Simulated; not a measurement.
# How much do the gradients of P₂O₅ depend on the method?

Cell: an entry of the Crystallography Open Database (COD), ions relaxed with PBE at fixed cell.

Space group Pnma (No. 62); a = 9.2300, b = 4.9400, c = 7.1800 Å.

```
site  Wyckoff  site symmetry       x       y       z
  P1       4c            .m.  0.7388  0.2500  0.2010
  P5       4c            .m.  0.9039  0.2500  0.8406
  O9       4c            .m.  0.8580  0.2500  0.3331
 O13       4c            .m.  0.7720  0.2500  0.9826
 O17       8d              1  0.6307  0.9983  0.2072
 O25       4c            .m.  0.0526  0.2500  0.9117
```

One atom of each set is listed.

First run. All values are calculated (DFT, PBE, plane waves and PAW, scalar-relativistic, 420 eV cutoff, Γ-centred 3×5×4 k-points, Fermi–Dirac smearing 0.01 eV), not measured.

```tsv
site	V_zz (10²¹ V/m²)	η
P1	-5.97	0.05
P5	-6.82	0.18
O9	7.51	0.15
O13	15.02	0.27
O17	15.05	0.30
O25	8.53	0.16
```

Second run. The same atoms and settings, except that the functional is r2SCAN and the cutoff is 500 eV.

Task: What does the second run give?

Result: 

| site | V_zz | η | change of V_zz |
| --- | --- | --- | --- |
| P1 | -6.41 | 0.05 | -0.44 |
| P5 | -7.22 | 0.18 | -0.40 |
| O9 | 7.63 | 0.16 | +0.12 |
| O13 | 15.24 | 0.28 | +0.22 |
| O17 | 15.31 | 0.31 | +0.26 |
| O25 | 8.72 | 0.17 | +0.19 |

The largest change of V_zz is on P1, from -5.97 to -6.41. In per cent, |V_zz| changes by +6 to +7 on P, +1 to +2 on O (all sites that start above 0.5).

The database positions were far from equilibrium, so the relaxed structure may not be the compound's real one.
For the second run: At this cell the principal stresses reach 5 GPa in size with r2SCAN, which can matter for small gradients. The largest force is 0.8 eV/Å, so the atoms aren't at the calculated equilibrium and relaxing them would move these values.

Of two timed runs behind this (inputs of 28 atoms), the shorter needed 78 s of wall time and the longer 3.3 min, on 4 threads of Arm Neoverse N1. Launch command: `dft run input.yaml --threads 4 --pin off --max-ram 8192MiB --backend cpu --events-out ev --progress --plain --runs-dir out`. The hosts were shared, and the program was a development build.
